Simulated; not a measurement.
# LiPb (Pm-3m), a sublattice moved along a line

Level of theory: DFT PBEsol, scalar-relativistic, plane waves, PAW. Settings: plane waves to 420 eV, k-mesh 14×14×14 (Γ-centred), Gaussian smearing 0.15 eV. Spin–orbit coupling is left out, which can shift energies with elements as heavy as these. No spin polarisation. Energies are free energies at this smearing, counted from the undisturbed cell; pressure is positive in compression.

The starting cell (as given, not relaxed at this level; it stands at -0.3 GPa, and it needn't be the usual structure):

```
CELL_PARAMETERS angstrom
3.52200 0.00000 0.00000
0.00000 3.52200 0.00000
0.00000 0.00000 3.52200
ATOMIC_POSITIONS crystal
Li 0.50000 0.50000 0.50000
Pb 0.00000 0.00000 0.00000
```

Every Li atom is moved by x along the Cartesian unit vector (0.707, -0.707, 0.000); the cell and all other atoms stay fixed. The cell is metallic on the mesh throughout.

| x (Å) | ΔE (meV/cell) | force along x on the moved atoms (eV/Å) | pressure (GPa) |
| --- | --- | --- | --- |
| -0.2000 | 32.3 | 0.33 | -0.1 |
| -0.1000 | 8.0 | 0.16 | -0.2 |
| 0.0000 | 0.0 | 0.00 | -0.3 |
| 0.0250 | 0.5 | -0.04 | -0.3 |
| 0.0500 | 2.0 | ? | ? |
| 0.0750 | 4.5 | -0.12 | -0.3 |
| 0.1250 | 12.5 | -0.20 | -0.2 |
| 0.1500 | ? | -0.24 | ? |
| 0.1750 | 24.6 | -0.29 | -0.1 |

By symmetry 0.2000 repeats -0.2000, -0.1500 repeats 0.1500, 0.1000 repeats -0.1000, -0.0500 repeats 0.0500 in energy, with the opposite slope along the path.

Task: Give the withheld values.

Result: force along x on the moved atoms (eV/Å) at x (Å) = 0.0500: -0.08; pressure (GPa) at x (Å) = 0.0500: -0.3; ΔE (meV/cell) at x (Å) = 0.1500: 18.0; pressure (GPa) at x (Å) = 0.1500: -0.2.

Run times: 9 of the runs behind this (PBEsol single point; inputs of 2 atoms) needed 3.7 to 35 s of wall time each (median 25 s), on one thread of Arm Neoverse V1. Launch command: `dft run input.yaml --threads 1 --pin off --max-ram 2560MiB --backend cpu --events-out ev --progress --plain --runs-dir out`. The hosts were shared, and the program was a development build.
